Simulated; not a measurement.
A relaxed cell of ZrS₂ is given with its symmetry left out. The cell was found from a structure generator's guess, not taken from experiment.

These are results of an electronic-structure code, DFT PBE, scalar-relativistic, plane waves, PAW, not measurements. Cutoff 420 eV, Γ-centred mesh, Gaussian smearing, no spin polarisation.

```xyz
6
Lattice="4.5781 0.0000 0.0000 0.0000 4.5781 0.0000 0.0000 0.0000 7.1659" Properties=species:S:1:pos:R:3 pbc="T T T"
Zr    2.2891    0.0000    0.2958
Zr    0.0000    2.2891    6.8701
S     2.2891    2.2891    1.4920
S     0.0000    0.0000    1.4920
S     0.0000    0.0000    5.6740
S     2.2891    2.2891    5.6740
```

Formation energies are uncorrected and refer to the elements' standard structures at the same level.

Problem. Find its symmetry and describe it.

Solution. P4/nmm (No. 129). Conventional cell: a = 4.578 Å, c = 7.166 Å. Zr is surrounded by 4 S at 2.58 Å, 4 S at 2.90 Å and 4 Zr at 3.29 Å; around S lie 2 Zr at 2.58 Å, 2 Zr at 2.90 Å, 1 S at 2.98 Å and 4 S at 3.24 Å.

Problem. How far does it lie from the elements in energy?

Solution. −1.15 eV/atom.

Problem. Is it a metal?

Solution. Yes, bands cross the Fermi level on the 8×8×6 mesh.

The last run used an 8×8×6 mesh (in the run's order of axes) for its 6-atom cell and Gaussian smearing of 0.10 eV. No dispersion correction is applied, so the spacing and binding between layers, chains or molecules are poorly described. The reference form of S is held partly by dispersion forces, which this level lacks. Symmetry constrained the relaxation, so the result can be a saddle point. Another cell of ZrS2 relaxed alike, in P-3m1 (a cell as deposited in COD), lies 0.41 eV/atom lower, so this cell isn't the stable form at this level.

Wall times, where recorded: PBE single point (2 runs, 6 atoms), 4 to 18 s each; PBE cell relaxation (3 runs, 3 to 6 atoms), 15 s to 4.6 min each. They ran on one thread of Intel Xeon at 2.7 GHz. Launch command: `dft run input.yaml --threads 1 --pin off --max-ram 2560MiB --backend cpu --events-out ev --progress --plain --runs-dir out`. This isn't a like-for-like benchmark. The hosts were shared with other jobs. The program was a development build.
